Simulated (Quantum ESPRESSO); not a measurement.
# PrP (Fm-3m) in Quantum ESPRESSO: reference runs

How does PrP come out in PBE? The cell is run as given, then over a range of volumes.

Everything below comes from runs of Quantum ESPRESSO 7.5. Logs are shortened: lines on timing, memory, paths and dates and some standing lists are left out, and cuts for length are marked.

## Step 1: The structure

It takes space group Fm-3m (No. 225, cubic). Conventional cell: a = 5.880 Å, b = 5.880 Å, c = 5.880 Å, α = 90.00°, β = 90.00°, γ = 90.00°. Around Pr (site symmetry m-3m) lie 6 P at 2.94 Å. P (site symmetry m-3m) is surrounded by 6 Pr at 2.94 Å.

## Step 2: Single point, PBE, collinear spin, ferromagnetic start

Contents of pw.in:

```
&CONTROL
  calculation = 'scf'
  prefix = 'pwscf'
  outdir = './tmp'
  pseudo_dir = './pseudo'
  tprnfor = .true.
  tstress = .true.
  disk_io = 'low'
/
&SYSTEM
  ibrav = 0
  nat = 2
  ntyp = 2
  ecutwfc = 55
  ecutrho = 440
  nbnd = 18
  occupations = 'smearing'
  smearing = 'fd'
  degauss = 0.00367493
  nspin = 2
  starting_magnetization(1) = 0.1538
  starting_magnetization(2) = 0
/
&ELECTRONS
  conv_thr = 4d-10
  electron_maxstep = 120
  mixing_beta = 0.3
/
ATOMIC_SPECIES
Pr   140.9077 Pr.paw.z_13.atompaw.wentzcovitch.v1.2.upf
P     30.9738 P.pbe-n-rrkjus_psl.1.0.0.UPF
CELL_PARAMETERS angstrom
   0.0000000000    2.9400000000    2.9400000000
   2.9400000000    0.0000000000    2.9400000000
   2.9400000000    2.9400000000    0.0000000000
ATOMIC_POSITIONS crystal
Pr     0.5000000000    0.5000000000    0.5000000000
P      0.0000000000    0.0000000000    0.0000000000
K_POINTS automatic
8 8 8 0 0 0
```

Contents of pp_density.in:

```
&INPUTPP
  prefix = 'pwscf'
  outdir = './tmp'
  filplot = 'density.dat'
  plot_num = 0
/
&PLOT
  nfile = 1
  filepp(1) = 'density.dat'
  iflag = 3
  output_format = 6
  fileout = 'density.cube'
/
```

Contents of pp_potential.in:

```
&INPUTPP
  prefix = 'pwscf'
  outdir = './tmp'
  filplot = 'potential.dat'
  plot_num = 11
/
&PLOT
  nfile = 1
  filepp(1) = 'potential.dat'
  iflag = 3
  output_format = 6
  fileout = 'potential.cube'
/
```

Contents of pp_spin.in:

```
&INPUTPP
  prefix = 'pwscf'
  outdir = './tmp'
  filplot = 'spin.dat'
  plot_num = 6
/
&PLOT
  nfile = 1
  filepp(1) = 'spin.dat'
  iflag = 3
  output_format = 6
  fileout = 'spin.cube'
/
```

Potentials or basis: SSSP 1.3 efficiency PBE.

Run with:

```console
OMP_NUM_THREADS=1 pw.x -in pw.in > pw.out
OMP_NUM_THREADS=1 pp.x -in pp_density.in > pp_density.out
OMP_NUM_THREADS=1 pp.x -in pp_potential.in > pp_potential.out
OMP_NUM_THREADS=1 pp.x -in pp_spin.in > pp_spin.out
```

pw.out:

```text
This program is part of the open-source Quantum ESPRESSO suite
     for quantum simulation of materials; please cite
         "P. Giannozzi et al., J. Phys.:Condens. Matter 21 395502 (2009);
         "P. Giannozzi et al., J. Phys.:Condens. Matter 29 465901 (2017);
         "P. Giannozzi et al., J. Chem. Phys. 152 154105 (2020);
     in publications or presentations arising from this work. More details at

     file Pr.paw.z_13.atompaw.wentzcovitch.v1.2.upf: wavefunction(s)  6S 0P 5D 0D 0F renormalized
     Message from routine setup:
     using ibrav=0 with symmetry is DISCOURAGED, use correct ibrav instead

     G-vector sticks info
     --------------------
     sticks:   dense  smooth     PW     G-vecs:    dense   smooth      PW
     Sum        1891     931    283                53497    18907    3119

     Using Slab Decomposition

     bravais-lattice index     =            0
     lattice parameter (alat)  =       7.8571  a.u.
     unit-cell volume          =     342.9798 (a.u.)^3
     number of atoms/cell      =            2
     number of atomic types    =            2
     number of electrons       =        18.00
     number of Kohn-Sham states=           18
     kinetic-energy cutoff     =      55.0000  Ry
     charge density cutoff     =     440.0000  Ry
     scf convergence threshold =      4.0E-10
     mixing beta               =       0.3000
     number of iterations used =            8  plain     mixing
     Exchange-correlation= PBE
                           (   1   4   3   4   0   0   0)

     celldm(1)=   7.857080  celldm(2)=   0.000000  celldm(3)=   0.000000
     celldm(4)=   0.000000  celldm(5)=   0.000000  celldm(6)=   0.000000

[... 8 lines left out ...]
               b(3) = (  0.707107  0.707107 -0.707107 )

     PseudoPot. # 1 for Pr read from file:
     Pr.paw.z_13.atompaw.wentzcovitch.v1.2.upf
     Pseudo is Projector augmented-wave + core cor, Zval = 13.0
     Generated using ATOMPAW code
     Shape of augmentation charge: BESSEL
     Using radial grid of 1103 points,  8 beta functions with:
                l(1) =   0
                l(2) =   0
                l(3) =   1
                l(4) =   1
                l(5) =   2
                l(6) =   2
                l(7) =   3
                l(8) =   3
     Q(r) pseudized with 0 coefficients

     PseudoPot. # 2 for P  read from file:
     P.pbe-n-rrkjus_psl.1.0.0.UPF
     Pseudo is Ultrasoft + core correction, Zval =  5.0
     Generated using "atomic" code by A. Dal Corso  v.5.1
     Using radial grid of 1147 points,  6 beta functions with:
                l(1) =   0
                l(2) =   0
                l(3) =   1
                l(4) =   1
                l(5) =   2
                l(6) =   2
     Q(r) pseudized with 0 coefficients

     atomic species   valence    mass     pseudopotential
     Pr               13.00   140.90770     Pr( 1.00)
     P                 5.00    30.97380     P ( 1.00)

     Starting magnetic structure
     atomic species   magnetization
     Pr              0.154
     P               0.000

     48 Sym. Ops., with inversion, found

   Cartesian axes

     site n.     atom                  positions (alat units)
         1        Pr     tau(   1) = (   0.7071068   0.7071068   0.7071068  )
         2        P      tau(   2) = (   0.0000000   0.0000000   0.0000000  )

     number of k points=    29  Fermi-Dirac smearing, width (Ry)=  0.0037
                       cart. coord. in units 2pi/alat
        k(    1) = (   0.0000000   0.0000000   0.0000000), wk =   0.0019531
        k(    2) = (   0.0883883   0.0883883  -0.0883883), wk =   0.0156250
        k(    3) = (   0.1767767   0.1767767  -0.1767767), wk =   0.0156250
        k(    4) = (   0.2651650   0.2651650  -0.2651650), wk =   0.0156250
        k(    5) = (  -0.3535534  -0.3535534   0.3535534), wk =   0.0078125
        k(    6) = (   0.1767767   0.0000000   0.0000000), wk =   0.0117188
[... 21 lines left out ...]
        k(   28) = (  -0.7071068   0.1767767  -0.0000000), wk =   0.0234375
        k(   29) = (  -0.7071068   0.3535534   0.0000000), wk =   0.0117188

     Dense  grid:    53497 G-vectors     FFT dimensions: (  54,  54,  54)

     Smooth grid:    18907 G-vectors     FFT dimensions: (  40,  40,  40)

     Generating pointlists ...
     new r_m :   0.2917 (alat units)  2.2918 (a.u.) for type    1
     new r_m :   0.2917 (alat units)  2.2918 (a.u.) for type    2

     Initial potential from superposition of free atoms

     starting charge      17.9924, renormalised to      18.0000
     Starting wfcs are   36 randomized atomic wfcs

     Self-consistent Calculation

     iteration #  1     ecut=    55.00 Ry     beta= 0.30
     Davidson diagonalization with overlap
     ethr =  1.00E-02,  avg # of iterations =  2.0

     total energy              =    -522.51806035 Ry
     estimated scf accuracy    <       0.18142569 Ry

     total magnetization       =     1.73 Bohr mag/cell
     absolute magnetization    =     1.85 Bohr mag/cell

     iteration #  2     ecut=    55.00 Ry     beta= 0.30
     Davidson diagonalization with overlap
     ethr =  1.01E-03,  avg # of iterations =  2.1

     total energy              =    -522.52817506 Ry
     estimated scf accuracy    <       0.43506240 Ry

     total magnetization       =     2.18 Bohr mag/cell
     absolute magnetization    =     2.47 Bohr mag/cell
[... 251 lines left out ...]
     iteration # 28     ecut=    55.00 Ry     beta= 0.30
     Davidson diagonalization with overlap
     ethr =  4.18E-12,  avg # of iterations =  2.2

     total energy              =    -522.59816694 Ry
     estimated scf accuracy    <          9.4E-10 Ry

     total magnetization       =     1.97 Bohr mag/cell
     absolute magnetization    =     2.19 Bohr mag/cell

     iteration # 29     ecut=    55.00 Ry     beta= 0.30
     Davidson diagonalization with overlap
     ethr =  4.18E-12,  avg # of iterations =  2.0

     Magnetic moment per site  (integrated on atomic sphere of radius R)
     atom   1 (R=0.292)  charge= 10.0911  magn=  1.9124
     atom   2 (R=0.292)  charge=  4.2597  magn= -0.1085

     End of self-consistent calculation

 ------ SPIN UP ------------

          k = 0.0000 0.0000 0.0000 (  2421 PWs)   bands (ev):

   -25.7418  -7.4822  -7.4822  -7.4822   0.2710   9.1812   9.1812   9.1812
     9.9768  10.2826  10.2826  10.2826  11.4040  11.4040  11.4040  11.6863
    11.6863  11.6863

          k = 0.0884 0.0884-0.0884 (  2355 PWs)   bands (ev):

   -25.7365  -7.5718  -7.4890  -7.4890   0.4788   8.7791   9.0023   9.0023
     9.9640  10.2310  10.2310  10.2836  10.7054  10.8396  10.8396  11.8082
    11.8082  12.1615

          k = 0.1768 0.1768-0.1768 (  2370 PWs)   bands (ev):

   -25.7236  -7.7764  -7.5053  -7.5053   1.0022   7.7424   8.5479   8.5479
     9.9606  10.1524  10.1524  10.2861  10.3520  10.3916  10.3916  12.5874
    12.5874  12.6323
[... 91 lines left out ...]
          k =-0.0884-0.6187 0.6187 (  2364 PWs)   bands (ev):

   -25.6955  -7.8859  -7.6789  -7.6329   0.9667   8.2407   8.6905   8.9742
     9.7539  10.1314  10.1606  10.1868  10.1927  10.2028  10.7587  11.1905
    14.1189  15.1089

          k = 0.0000-0.5303 0.5303 (  2330 PWs)   bands (ev):

   -25.6946  -7.8362  -7.7847  -7.6076   1.1842   7.8597   8.4324   8.6194
     9.9648  10.1226  10.1334  10.1958  10.1982  10.1997  10.4588  11.8146
    14.5881  14.8545

          k =-0.7071 0.0000 0.0000 (  2346 PWs)   bands (ev):

   -25.6938  -7.9080  -7.6505  -7.6505   0.8291   8.4967   9.1315   9.1315
     9.4552  10.1323  10.1662  10.1891  10.1930  10.1930  11.0603  11.0603
    13.4791  15.2425

          k = 0.3536 0.1768 0.0000 (  2363 PWs)   bands (ev):

   -25.7141  -7.8088  -7.5989  -7.5322   1.1471   7.3594   8.4983   8.7918
     9.9400  10.1306  10.1549  10.2274  10.2538  10.3403  10.4818  11.7964
    13.5161  13.9921

          k =-0.2652-0.4419 0.6187 (  2364 PWs)   bands (ev):

   -25.7037  -7.9046  -7.6455  -7.5578   1.4100   7.1208   8.2128   8.5028
    10.0014  10.0984  10.1315  10.2017  10.2237  10.2481  10.3613  12.4097
    14.1589  14.5240

          k =-0.1768-0.3536 0.5303 (  2378 PWs)   bands (ev):
[... 11 lines left out ...]
          k =-0.0884-0.4419 0.6187 (  2358 PWs)   bands (ev):

   -25.6953  -7.8569  -7.7354  -7.6303   1.2370   7.7334   8.3939   8.5255
    10.0017  10.0975  10.1522  10.1790  10.2041  10.2135  10.4060  12.2596
    13.9424  14.9884

          k = 0.0000-0.3536 0.5303 (  2357 PWs)   bands (ev):

   -25.6970  -7.8571  -7.7504  -7.5982   1.3586   7.3873   8.3132   8.4558
    10.0574  10.0667  10.1413  10.1848  10.2152  10.2216  10.3491  13.1568
    13.2653  14.9195

          k =-0.7071 0.1768-0.0000 (  2364 PWs)   bands (ev):

   -25.6937  -7.8713  -7.6892  -7.6682   1.0113   8.4592   8.5003   8.6996
     9.8666  10.1203  10.1620  10.1868  10.1886  10.2024  10.5630  11.6155
    14.2838  14.6576

          k =-0.7071 0.3536 0.0000 (  2352 PWs)   bands (ev):

   -25.6936  -7.7812  -7.7812  -7.6858   1.2109   7.8707   8.4588   8.4588
    10.0581  10.0581  10.1722  10.1722  10.1882  10.2230  10.3796  13.0951
    13.0951  14.7664

 ------ SPIN DOWN ----------

          k = 0.0000 0.0000 0.0000 (  2421 PWs)   bands (ev):

   -24.8153  -6.7729  -6.7729  -6.7729   0.2286   9.6195   9.6195   9.6195
    11.4211  11.6564  11.6564  11.6564  11.7417  11.7417  11.7417  12.4785
    12.4785  12.4785

          k = 0.0884 0.0884-0.0884 (  2355 PWs)   bands (ev):

   -24.8095  -6.8742  -6.7799  -6.7799   0.4417   9.0353   9.2791   9.2791
    11.2538  11.5040  11.5040  11.6577  11.6849  11.7565  11.7565  12.2537
    12.2537  12.7189

          k = 0.1768 0.1768-0.1768 (  2370 PWs)   bands (ev):

   -24.7953  -7.1030  -6.7967  -6.7967   0.9717   7.8747   8.6479   8.6479
    11.1693  11.4229  11.4229  11.5818  11.5818  11.6608  11.6693  13.0169
    13.0169  13.1502
[... 91 lines left out ...]
          k =-0.0884-0.6187 0.6187 (  2364 PWs)   bands (ev):

   -24.7645  -7.2097  -6.9871  -6.9355   0.8782   8.3517   8.8642   9.1768
    10.3264  11.4348  11.4649  11.5019  11.5058  11.7054  11.8849  12.1289
    14.3896  15.6035

          k = 0.0000-0.5303 0.5303 (  2330 PWs)   bands (ev):

   -24.7635  -7.1547  -7.1073  -6.9073   1.1037   7.9842   8.5483   8.7094
    10.9100  11.4016  11.4474  11.4983  11.5002  11.7035  11.7224  12.4613
    15.0791  15.2581

          k =-0.7071 0.0000 0.0000 (  2346 PWs)   bands (ev):

   -24.7626  -7.2318  -6.9548  -6.9548   0.7318   8.5998   9.4267   9.4267
     9.7956  11.4431  11.4706  11.5112  11.5112  11.7056  12.0889  12.0889
    13.7386  15.7612

          k = 0.3536 0.1768 0.0000 (  2363 PWs)   bands (ev):

   -24.7848  -7.1369  -6.8991  -6.8254   1.1032   7.4439   8.5920   8.9843
    10.9524  11.4292  11.4453  11.5103  11.5456  11.6980  11.7233  12.4223
    13.8291  14.3705

          k =-0.2652-0.4419 0.6187 (  2364 PWs)   bands (ev):

   -24.7735  -7.2417  -6.9489  -6.8530   1.3547   7.2271   8.2608   8.6251
    11.1301  11.3844  11.4358  11.4912  11.5209  11.6765  11.6953  12.9144
    14.5625  14.9377

          k =-0.1768-0.3536 0.5303 (  2378 PWs)   bands (ev):
[... 11 lines left out ...]
          k =-0.0884-0.4419 0.6187 (  2358 PWs)   bands (ev):

   -24.7643  -7.1826  -7.0474  -6.9339   1.1601   7.8368   8.4953   8.6400
    11.0575  11.3581  11.4653  11.4904  11.5059  11.7004  11.7030  12.7839
    14.3495  15.3427

          k = 0.0000-0.3536 0.5303 (  2357 PWs)   bands (ev):

   -24.7661  -7.1874  -7.0625  -6.8978   1.2892   7.4861   8.3713   8.5906
    11.2570  11.2887  11.4582  11.4839  11.5096  11.6725  11.7013  13.5777
    13.6848  15.3683

          k =-0.7071 0.1768-0.0000 (  2364 PWs)   bands (ev):

   -24.7625  -7.1924  -6.9965  -6.9776   0.9227   8.5697   8.6195   8.8812
    10.6284  11.4098  11.4698  11.5041  11.5050  11.7049  11.7916  12.3478
    14.5574  15.0982

          k =-0.7071 0.3536 0.0000 (  2352 PWs)   bands (ev):

   -24.7624  -7.0956  -7.0956  -7.0001   1.1312   7.9323   8.5922   8.5922
    11.2377  11.2377  11.4864  11.4864  11.5060  11.6907  11.7041  13.5041
    13.5041  15.0435

     the Fermi energy is    10.1061 ev

!    total energy              =    -522.59816694 Ry
     estimated scf accuracy    <          3.2E-10 Ry
     smearing contrib. (-TS)   =      -0.00896976 Ry
     internal energy E=F+TS    =    -522.58919718 Ry

     The total energy is F=E-TS. E is the sum of the following terms:
     one-electron contribution =     -12.16396779 Ry
     hartree contribution      =      18.31767390 Ry
     xc contribution           =     -16.46897970 Ry
     ewald contribution        =     -92.79757023 Ry
     one-center paw contrib.   =    -419.47635336 Ry

     total magnetization       =     1.97 Bohr mag/cell
     absolute magnetization    =     2.19 Bohr mag/cell

     convergence has been achieved in  29 iterations

     Forces acting on atoms (cartesian axes, Ry/au):

     atom    1 type  1   force =     0.00000000    0.00000000   -0.00000000
     atom    2 type  2   force =    -0.00000000   -0.00000000    0.00000000

     Total force =     0.000000     Total SCF correction =     0.000000

     Computing stress (Cartesian axis) and pressure

          total   stress  (Ry/bohr**3)                   (kbar)     P=      -21.28
  -0.00014465   0.00000000   0.00000000          -21.28        0.00        0.00
  -0.00000000  -0.00014465  -0.00000000           -0.00      -21.28       -0.00
   0.00000000  -0.00000000  -0.00014465            0.00       -0.00      -21.28

=------------------------------------------------------------------------------=
   JOB DONE.
=------------------------------------------------------------------------------=
```

It took 4.3 min on 1 thread of Arm Neoverse V1, shared host; peak memory 0.59 GiB.

What came out:

| Item | Value |
| --- | --- |
| Free energy | -7110.3103 eV |
| Pressure | -2.1 GPa |
| Band gap on the k mesh | none (metal or under the smearing width) |
| Net moment | 1.97 μB per cell |
| Absolute moment | 2.19 μB per cell |
| Site moments | Pr +1.91; P -0.11 μB |
| Valence electrons inside the program's atomic spheres | Pr 10.09; P 4.26 |

Levels at points of the mesh, in eV from the Fermi level:
Spin up:
```
             k point  band 7  band 8  band 9  band 10  band 11  band 12
  (0.00, 0.00, 0.00)   -0.92   -0.92   -0.13     0.18     0.18     0.18
 (0.00, 0.00, -0.50)   -2.13   -2.13   -0.08    -0.02    -0.02     0.10
(0.00, -0.50, -0.50)   -0.97   -0.97   -0.65     0.03     0.06     0.08
```
Spin down:
| k point | band 4 | band 5 | band 6 | band 7 | band 8 | band 9 | band 10 | band 11 | band 12 | band 13 |
| --- | --- | --- | --- | --- | --- | --- | --- | --- | --- | --- |
| (0.00, 0.00, 0.00) | -16.88 | -9.88 | -0.49 | -0.49 | -0.49 | 1.31 | 1.55 | 1.55 | 1.55 | 1.64 |
| (0.00, 0.00, -0.50) | -16.93 | -8.29 | -3.64 | -2.11 | -2.11 | 1.17 | 1.28 | 1.28 | 1.40 | 1.40 |
| (0.00, -0.50, -0.50) | -17.06 | -9.37 | -1.51 | -0.68 | -0.68 | -0.31 | 1.34 | 1.36 | 1.41 | 1.41 |

Caveat: the magnetic or orbital state may not be the lowest; spin-orbit coupling is left out, which moves the levels of the heavy elements; without U or exact exchange the f levels are misplaced, which can close gaps and shift moments and volumes. The state reached can hang on the start; a lower one may exist.

## Step 3: Single point, PBE, collinear spin, ferromagnetic start, 23.89 Å³/atom

Changes to pw.in since step 2:

```diff
@@ -7,3 +7,3 @@
   tstress = .true.
-  disk_io = 'low'
+  disk_io = 'nowf'
 /
@@ -32,5 +32,5 @@
 CELL_PARAMETERS angstrom
-   0.0000000000    2.9400000000    2.9400000000
-   2.9400000000    0.0000000000    2.9400000000
-   2.9400000000    2.9400000000    0.0000000000
+   0.0000000000    2.8799831596    2.8799831596
+   2.8799831596    0.0000000000    2.8799831596
+   2.8799831596    2.8799831596    0.0000000000
 ATOMIC_POSITIONS crystal
```

Potentials or basis: SSSP 1.3 efficiency PBE.

Run with:

```console
OMP_NUM_THREADS=1 pw.x -in pw.in > pw.out
```

Wall time 3.2 min (1 thread of Arm Neoverse V1, shared host); peak memory 0.57 GiB.

The run converged. Its results:

* Free energy: -7110.3109 eV
* Pressure: 2.3 GPa
* Band gap on the k mesh: none (metal or under the smearing width)
* Net moment: 1.95 μB per cell
* Absolute moment: 2.15 μB per cell
* Site moments: Pr +1.86; P -0.10 μB
* Valence electrons inside the program's atomic spheres: Pr 10.00; P 4.18

Caveat: the magnetic or orbital state may not be the lowest; spin-orbit coupling is left out, which moves the levels of the heavy elements; without U or exact exchange the f levels are misplaced, which can close gaps and shift moments and volumes.

## Step 4: Single point, PBE, collinear spin, ferromagnetic start, 24.40 Å³/atom

Changes to pw.in since step 3:

```diff
@@ -32,5 +32,5 @@
 CELL_PARAMETERS angstrom
-   0.0000000000    2.8799831596    2.8799831596
-   2.8799831596    0.0000000000    2.8799831596
-   2.8799831596    2.8799831596    0.0000000000
+   0.0000000000    2.9002653994    2.9002653994
+   2.9002653994    0.0000000000    2.9002653994
+   2.9002653994    2.9002653994    0.0000000000
 ATOMIC_POSITIONS crystal
```

Run with:

```console
OMP_NUM_THREADS=1 pw.x -in pw.in > pw.out
```

Run time: 2.9 min. Hardware: 1 thread of Arm Neoverse V1, shared host; peak memory 0.57 GiB.

It converged, with:

| Quantity | Value |
| --- | --- |
| Free energy | -7110.3202 eV |
| Pressure | 0.7 GPa |
| Band gap on the k mesh | none (metal or under the smearing width) |
| Net moment | 1.96 μB per cell |
| Absolute moment | 2.16 μB per cell |
| Site moments | Pr +1.88; P -0.10 μB |
| Valence electrons inside the program's atomic spheres | Pr 10.03; P 4.21 |

Caveat: the magnetic or orbital state may not be the lowest; spin-orbit coupling is left out, which moves the levels of the heavy elements; without U or exact exchange the f levels are misplaced, which can close gaps and shift moments and volumes.

(Continued in part 2 of 2.)
